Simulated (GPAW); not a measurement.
Cu2O (Cuprite) in GPAW: the effect of functional

Crystal: Cu2O (Cuprite).

```
CELL_PARAMETERS angstrom
4.26000 0.00000 0.00000
0.00000 4.26000 0.00000
0.00000 0.00000 4.26000
ATOMIC_POSITIONS crystal
Cu 0.75000 0.25000 0.75000
Cu 0.75000 0.75000 0.25000
Cu 0.25000 0.75000 0.75000
Cu 0.25000 0.25000 0.25000
O 0.50000 0.50000 0.50000
O 0.00000 0.00000 0.00000
```

Alike in all runs:

- Program: GPAW 26.7.0
- Task: dielectric tensor
- Cutoff: 650 eV
- Basis: pw
- k mesh: 5 × 5 × 5
- Occupations: fermi-dirac, width 0.001 eV
- Spin: no spin polarisation

```csv
functional,potentials or basis,gap on the mesh (eV),dielectric constant (mean)
AM05,PAW data sets generated in the run's folder for this functional,0.52,8.96
LDA,the program's PAW data sets (release 1.2.1) made for this functional,?,?
PBEsol,PAW data sets generated in the run's folder for this functional,0.51,9.14
```

Problem. What does the run with functional LDA give?

Solution. gap on the mesh 0.54 eV; dielectric constant 8.85 mean.

Caveats: the gap is small at this level, which inflates the dielectric constant; the long-wavelength limit can be off by several per cent where d states take part; an odd mesh through Γ misses points on the zone boundary, where band edges often lie.

Runs at the PBE level aren't shown here.

Run times: 3 timed runs behind this (inputs of 6 atoms) needed 4.8 to 5.4 min of wall time each, on one thread of Arm Neoverse V2. The hosts were shared with other jobs.
